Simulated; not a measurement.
**Replacing Se by S in Hg$_{3}$Se$_{2}$Cl$_{2}$**

```yaml
crystal:
  lattice:
    - [-4.48889, 4.48889, 4.48889]
    - [4.48889, -4.48889, 4.48889]
    - [4.48889, 4.48889, -4.48889]
  atoms:
    - { symbol: Se, position: [0.54800, 0.54800, 0.54800] }
    - { symbol: Se, position: [0.50000, 0.00000, 0.95200] }
    - { symbol: Se, position: [0.95200, 0.50000, 0.00000] }
    - { symbol: Se, position: [0.00000, 0.95200, 0.50000] }
    - { symbol: Cl, position: [0.02800, 0.02800, 0.02800] }
    - { symbol: Cl, position: [0.50000, 0.00000, 0.47200] }
    - { symbol: Cl, position: [0.47200, 0.50000, 0.00000] }
    - { symbol: Cl, position: [0.00000, 0.47200, 0.50000] }
    - { symbol: Hg, position: [0.25000, 0.55500, 0.30500] }
    - { symbol: Hg, position: [0.75000, 0.94500, 0.19500] }
    - { symbol: Hg, position: [0.30500, 0.25000, 0.55500] }
    - { symbol: Hg, position: [0.19500, 0.75000, 0.94500] }
    - { symbol: Hg, position: [0.55500, 0.30500, 0.25000] }
    - { symbol: Hg, position: [0.94500, 0.19500, 0.75000] }
```

All energies were calculated with an electronic-structure code (r2SCAN; 500 eV; 4×4×4 Γ-centred mesh; fermi-dirac occupations of width 0.100 eV). Spin: none. Single points at fixed atoms.

Now every Se is replaced by S on the same fractional sites, and the cell goes from 25.84 to 25.17 Å³ an atom (a = 7.707 Å, b = 7.707 Å, c = 7.707 Å, α = 109.47°, β = 109.47°, γ = 109.47°; 4×4×4 Γ-centred mesh, fermi-dirac occupations of width 0.100 eV).

**Question.** Give the results for both cells and read them.

**Answer.** The runs give:

```json
{"quantity": "gap on the mesh (eV)", "Hg$_{3}$Se$_{2}$Cl$_{2}$": "2.50", "Hg$_{3}$S$_{2}$Cl$_{2}$": "2.37"}
{"quantity": "pressure (GPa)", "Hg$_{3}$Se$_{2}$Cl$_{2}$": "3.8", "Hg$_{3}$S$_{2}$Cl$_{2}$": "0.1"}
{"quantity": "formation energy (eV/atom)", "Hg$_{3}$Se$_{2}$Cl$_{2}$": "-0.555", "Hg$_{3}$S$_{2}$Cl$_{2}$": "-0.529"}
```

Mean Bader charges in e: Se -0.20 becomes S -0.41; Cl -0.65 → -0.63, Hg +0.57 → +0.69. S is about as electronegative as Se (Pauling 2.58 against 2.55), in the same group; its site ends 0.20 e more negative, which electronegativity alone doesn't explain, and the Hg atoms together take up most of the change. The gap on the mesh goes from 2.50 to 2.37 eV.

Origins: Hg3Se2Cl2, a database entry at a slightly scaled volume; Hg3S2Cl2, a known structure type with other elements put in, at an estimated volume. An invented cell need not be a known compound.

Caveats: atoms and cells are not relaxed; no spin-orbit coupling, which can shift gaps by tenths of an eV; pressure is positive in compression; a dash marks a value that doesn't apply or isn't given.

Of two timed runs behind this (inputs of 14 atoms), the shorter took 5.5 min of wall time and the longer 5.7 min, on one thread of Intel Xeon Platinum 8375C (Ice Lake), where recorded. Some hosts were shared with other jobs. The program was a development build.
